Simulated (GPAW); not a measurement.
Runs of GPAW 26.7.0 on NbRu3. The structure is cubic, space group Pm-3m (No. 221). The conventional cell has a = 3.885 Å, b = 3.885 Å, c = 3.885 Å, α = 90.00°, β = 90.00°, γ = 90.00°. Around Ru (site symmetry 4/mmm) lie 8 Ru at 2.75 Å and 4 Nb at 2.75 Å. Around Nb (site symmetry m-3m) lie 12 Ru at 2.75 Å. The cell comes from a database or a generator and needn't be the stable form of this composition.

```csv
level,gap on the mesh (eV),pressure (GPa),relaxed volume (Å³/atom)
PBEsol+D3,none,0.0,13.91
PBEsol+D4,none,0.0,(b)
PBEsol,none,0.0,(a)
PBEsol+D3(BJ)+ATM,none,0.0,13.97
PBEsol+D3(BJ),none,0.0,13.88
```

Alike in all rows: task relaxation of cell and atoms; potentials or basis PAW data sets generated in the run's folder for this functional, pw; no spin polarisation; cell relaxed; k mesh 7 × 7 × 7; cutoff (eV) 600; smearing fermi-dirac 0.05 eV.

Problem. Estimate the missing entries.

Solution. (a) 14.23; (b) 14.09.

Caveats: the real-space grid changes only in steps as the cell moves; pairwise dispersion overbinds metals, which lowers pressure and volume (some runs).

A k mesh can miss the band edges, and the runs leave out spin-orbit coupling on Nb, Ru.

A gap of «none» marks a metal or a gap under the smearing width.

Timing: 5 timed runs behind this (inputs of 4 atoms) needed 2.1 min of wall time each, on one thread of Intel Xeon Platinum 8488C (Sapphire Rapids). For example: PBEsol+D4 cell relaxation, 2.1 min; PBEsol cell relaxation, 2.1 min. The times give a sense of scale, and aren't a controlled comparison. The hosts were shared with other jobs, which can slow a run.
